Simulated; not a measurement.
This script for an equation of state with a fit of Rb, space group I4_1/amd with the DFT code, driven from Python holds a mistake.

`rb.py`:
```python
'''Equation of state of Rb.'''

import dft as az
import numpy as np
from scipy.optimize import curve_fit

vectors0 = np.array([
    [-2.37899, 2.37899, 8.48867],
    [2.37899, -2.37899, 8.48867],
    [2.37899, 2.37899, -8.48867],
])
sites = [
    ('Rb', [0.25, 0.75, 0.5]),
    ('Rb', [0.5, 0.5, 0.0]),
]


def build(cell):
    crystal = az.Crystal(lattice=az.Lattice.of(cell))
    for symbol, position in sites:
        crystal = crystal.atom(symbol, position)
    return crystal

def vinet(v, e0, v0, b0, b1):
    eta = (v / v0) ** (1 / 3)
    return e0 + 2 * b0 * v0 / (b1 - 1) ** 2 * (2 - (5 + 3 * b1 * (eta - 1) - 3 * eta) * np.exp(-1.5 * (b1 - 1) * (eta - 1)))

# scale the volume, keep shape and fractions
volumes, energies = [], []
for scale in np.linspace(0.95, 1.07, 5):
    cell = vectors0 * scale ** (1 / 3)
    calculation = (
        build(cell).calculation()
        .functional(az.Functional.R2SCAN)
        .pseudopotentials('paw')
        .basis(530)  # plane waves up to this kinetic energy
        .occupations('fermi_dirac', width=0.1)  # smearing steadies the SCF of a metal
        .scf(tolerance=1e-10, max_iterations=100)
        .charge(0.5)
        .kpoints(9, 9, 9)
    )
    rep = calculation.run(threads=1, pin='off').report
    volumes.append(abs(np.linalg.det(cell)) / len(sites))
    energies.append(rep['free_energy_ev'] / len(sites))
    print(f'V = {volumes[-1]:8.4f} A^3/atom  F = {energies[-1]:.5f} eV/atom')

guess = (min(energies), volumes[int(np.argmin(energies))], 0.5, 4.5)
(e0, v0, b0, b1), _ = curve_fit(vinet, np.array(volumes), np.array(energies), p0=guess, maxfev=20000)
print(f'Vinet fit: V0 = {v0:.4f} A^3/atom, B0 = {160.21766 * b0:.1f} GPa, B1 = {b1:.2f}')
print('largest residual', round(1000 * float(np.abs(vinet(np.array(volumes), e0, v0, b0, b1) - energies).max()), 3), 'meV/atom')
```

```console
$ python rb.py
V =  91.2806 A^3/atom  F = -3278.45026 eV/atom
V =  94.1631 A^3/atom  F = -3278.42045 eV/atom
V =  97.0457 A^3/atom  F = -3278.39123 eV/atom
V =  99.9282 A^3/atom  F = -3278.36259 eV/atom
V = 102.8108 A^3/atom  F = -3278.33455 eV/atom
Vinet fit: V0 = 35.7640 A^3/atom, B0 = 7.3 GPa, B1 = 2.72
largest residual 0.001 meV/atom
```

The script ran to its end, but the result can't be trusted. Why?

The fault: the net charge is wrong for this system. The correction:

`rb.py`:
```python
'''Equation of state of Rb.'''

import dft as az
import numpy as np
from scipy.optimize import curve_fit

vectors0 = np.array([
    [-2.37899, 2.37899, 8.48867],
    [2.37899, -2.37899, 8.48867],
    [2.37899, 2.37899, -8.48867],
])
sites = [
    ('Rb', [0.25, 0.75, 0.5]),
    ('Rb', [0.5, 0.5, 0.0]),
]


def build(cell):
    crystal = az.Crystal(lattice=az.Lattice.of(cell))
    for symbol, position in sites:
        crystal = crystal.atom(symbol, position)
    return crystal

def vinet(v, e0, v0, b0, b1):
    eta = (v / v0) ** (1 / 3)
    return e0 + 2 * b0 * v0 / (b1 - 1) ** 2 * (2 - (5 + 3 * b1 * (eta - 1) - 3 * eta) * np.exp(-1.5 * (b1 - 1) * (eta - 1)))

# scale the volume, keep shape and fractions
volumes, energies = [], []
for scale in np.linspace(0.95, 1.07, 5):
    cell = vectors0 * scale ** (1 / 3)
    calculation = (
        build(cell).calculation()
        .functional(az.Functional.R2SCAN)
        .pseudopotentials('paw')
        .basis(530)  # plane waves up to this kinetic energy
        .occupations('fermi_dirac', width=0.1)  # smearing steadies the SCF of a metal
        .scf(tolerance=1e-10, max_iterations=100)
        .kpoints(9, 9, 9)
    )
    rep = calculation.run(threads=1, pin='off').report
    volumes.append(abs(np.linalg.det(cell)) / len(sites))
    energies.append(rep['free_energy_ev'] / len(sites))
    print(f'V = {volumes[-1]:8.4f} A^3/atom  F = {energies[-1]:.5f} eV/atom')

guess = (min(energies), volumes[int(np.argmin(energies))], 0.5, 4.5)
(e0, v0, b0, b1), _ = curve_fit(vinet, np.array(volumes), np.array(energies), p0=guess, maxfev=20000)
print(f'Vinet fit: V0 = {v0:.4f} A^3/atom, B0 = {160.21766 * b0:.1f} GPa, B1 = {b1:.2f}')
print('largest residual', round(1000 * float(np.abs(vinet(np.array(volumes), e0, v0, b0, b1) - energies).max()), 3), 'meV/atom')
```

After the fix:

```console
$ python rb.py
V =  91.2806 A^3/atom  F = -3277.94628 eV/atom
V =  94.1631 A^3/atom  F = -3277.94877 eV/atom
V =  97.0457 A^3/atom  F = -3277.94984 eV/atom
V =  99.9282 A^3/atom  F = -3277.94967 eV/atom
V = 102.8108 A^3/atom  F = -3277.94841 eV/atom
Vinet fit: V0 = 98.0466 A^3/atom, B0 = 2.2 GPa, B1 = 3.58
largest residual 0.0 meV/atom
```

Notes:
- Absolute energies stand on the zero of these potentials, so only differences at equal settings mean something.
- Shape and fractional positions are held along the curve, so the bulk modulus is an upper value where they are free to relax, by a factor of two or more in layered or hydrogen-bonded cells.
- This isn't the structure that Rb takes at ambient conditions.
- The whole script took 2.3 min on 1 thread of Arm Neoverse V1 (shared host), peak memory 1 GiB.
